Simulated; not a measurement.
# CuCl: how the settings move a relaxation

Aim: see which settings change the result for CuCl, by how much, and at what cost.

Method: reference: DFT, PBEsol, PAW with the program's default frozen-core files, scalar-relativistic; relaxation of cell and atoms.

### 1 The starting structure

Symmetry: P6_3mc, No. 186, hexagonal system. Conventional cell: a = 3.910 Å, b = 3.910 Å, c = 6.420 Å, α = 90.00°, β = 90.00°, γ = 120.00°. Cu (site symmetry 3m) is surrounded by 4 Cl at 2.38 to 2.47 Å. Cl (site symmetry 3m) has 4 Cu at 2.38 to 2.47 Å in its first shell of neighbours.

Structure file:

```cif
data_structure
_symmetry_space_group_name_H-M 'P 1'
_symmetry_Int_Tables_number 1
_cell_length_a 3.9100
_cell_length_b 3.9100
_cell_length_c 6.4200
_cell_angle_alpha 90.000
_cell_angle_beta 90.000
_cell_angle_gamma 120.000
_cell_volume 85.00
loop_
_atom_site_label
_atom_site_type_symbol
_atom_site_fract_x
_atom_site_fract_y
_atom_site_fract_z
_atom_site_occupancy
Cu1 Cu 0.33333 0.66667 0.00000 1
Cu2 Cu 0.66667 0.33333 0.50000 1
Cl1 Cl 0.33333 0.66667 0.38500 1
Cl2 Cl 0.66667 0.33333 0.88500 1
```

### 2 Baseline

input.yaml reads:

```yaml
crystal:
  lattice:
    - [3.91, 0.0, 0.0]
    - [-1.955, 3.3861593288, 0.0]
    - [0.0, 0.0, 6.42]
  atoms:
    - { symbol: Cu, position: [0.333333333333, 0.666666666667, 0.0] }
    - { symbol: Cu, position: [0.666666666667, 0.333333333333, 0.5] }
    - { symbol: Cl, position: [0.333333333333, 0.666666666667, 0.385] }
    - { symbol: Cl, position: [0.666666666667, 0.333333333333, 0.885] }
kpoints:
  mp_grid: { grid: [8, 8, 4] }
scf:
  occupations: { method: fermi_dirac, width: 0.05 }
hamiltonian:
  xc: pbesol
  pseudopotentials: { kind: paw }
relax:
  f_tol: 0.002
  max_steps: 80
  cell: {}
output:
  forces: true
  stress: true
  write_density: true
  write_potential: true
  elf: true
  volumetric_format: npy
```

The run is started by

```
dft run input.yaml --threads 1 --pin off --max-ram 3072MiB --backend cpu --events-out ev --progress --plain --runs-dir out
```

### 3 Changed: mp_grid.grid [6, 6, 4], occupations.width 0.025

input.yaml, as its differences from that of step 2:

```diff
@@ -11,5 +11,5 @@
 kpoints:
-  mp_grid: { grid: [8, 8, 4] }
+  mp_grid: { grid: [6, 6, 4] }
 scf:
-  occupations: { method: fermi_dirac, width: 0.05 }
+  occupations: { method: fermi_dirac, width: 0.025 }
 hamiltonian:
@@ -24,5 +24 @@
   stress: true
-  write_density: true
-  write_potential: true
-  elf: true
-  volumetric_format: npy
```

### 4 The same system, input altered

input.yaml, as its differences from that of step 2:

```diff
@@ -11,7 +11,7 @@
 kpoints:
-  mp_grid: { grid: [8, 8, 4] }
+  mp_grid: { grid: [6, 6, 4] }
 scf:
-  occupations: { method: fermi_dirac, width: 0.05 }
+  occupations: { method: fixed }
 hamiltonian:
-  xc: pbesol
+  xc: revpbe
   pseudopotentials: { kind: paw }
@@ -28 +28,3 @@
   volumetric_format: npy
+basis:
+  ecutrho_ratio: 12
```

(Steps that only read results are left out.)

**Question.** What will these runs give? Wanted: for each run, ending; energy change; pressure; gap; force.

The runs gave:

| run | ending | energy change | pressure (GPa) | gap (eV) | force (eV/Å) | cycles | time |
| --- | --- | --- | --- | --- | --- | --- | --- |
| reference | converged | 0 | 0.0 | 0.60 | 0.00 | 47 | 43 s |
| 1: mp_grid.grid [6, 6, 4], occupations.width 0.025 | converged | +0.2 meV/atom (σ→0) | 0.0 | 0.60 | 0.00 | 47 | 28 s |
| 2: mp_grid.grid [6, 6, 4], occupations.method fixed, xc revpbe, ecutrho_ratio 12 | converged | not comparable | 0.0 | 0.59 | 0.00 | 46 | 34 s |

Times don't compare one to one where runs were asked for different outputs or read a saved state (see the inputs); cycles may leave out searches for a lower state.

«mp_grid.grid [6, 6, 4], occupations.width 0.025» moves the energy by +0.2 meV/atom.

These are semilocal Kohn-Sham gaps, which aren't the measured quantity. Such gaps usually fall short of the measured ones.

Run times: 3 timed runs behind this (inputs of 4 atoms) took 28 to 43 s of wall time each, on one thread of Arm Neoverse V2. For example: PBEsol relaxation, 43 s. The hosts were shared, and the program was a development build.
